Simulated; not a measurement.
Input of a run:

input.yaml

```yaml
crystal:
  lattice:
    - [3.61051776, 0.0, 0.0]
    - [0.0, 2.24279581, 2.99123466]
    - [0.0, -2.24279581, 2.99123466]
  atoms:
    - { symbol: "Y", position: [0.0, 0.00313647, 0.00313647] }
    - { symbol: Ni, position: [0.5, 0.61343209, 0.61343209], spin: 1.0 }
    - { symbol: C, position: [0.5, 0.15059106, 0.45584038] }
    - { symbol: C, position: [0.5, 0.45584038, 0.15059106] }
hamiltonian:
  xc: rpbe
  pseudopotentials: { kind: paw }
magnetization:
  spin_polarized: true
kpoints:
  mp_grid: { grid: [7, 8, 8] }
scf:
  occupations: { method: fermi_dirac, width: 0.05 }
output:
  forces: true
  stress: true
relax:
  f_tol: 0.01
  max_steps: 40
  cell: { stress_tol: 0.05 }
```

Potentials or basis: built-in PAW.

The run is started by

```console
$ dft run input.yaml --threads 2 --pin off --max-ram 5632MiB --backend cpu --events-out ev --progress --plain --runs-dir out
```

(1) What does it give for the relaxed volume?

(2) Predict the net moment.

(3) Predict the absolute moment.

(4) What does it give for the space group after relaxing (to 0.05 Å)?

Results:

(1) 12.52 Å³/atom.

(2) 0.00 μB per cell.

(3) 0.00 μB per cell.

(4) Amm2 (No. 38).

Caveat: the PAW data sets come from PBE, with cores solved anew for the run's functional, which leaves a small shift of forces and pressure; the starting moments weren't kept.

Timing: the RPBE cell relaxation behind this (4 atoms in its input) took 90 s on 2 threads of Intel Xeon 6975P-C (Granite Rapids), with a peak memory of 0.56 GiB. The host was shared with other jobs. The program was a development build.
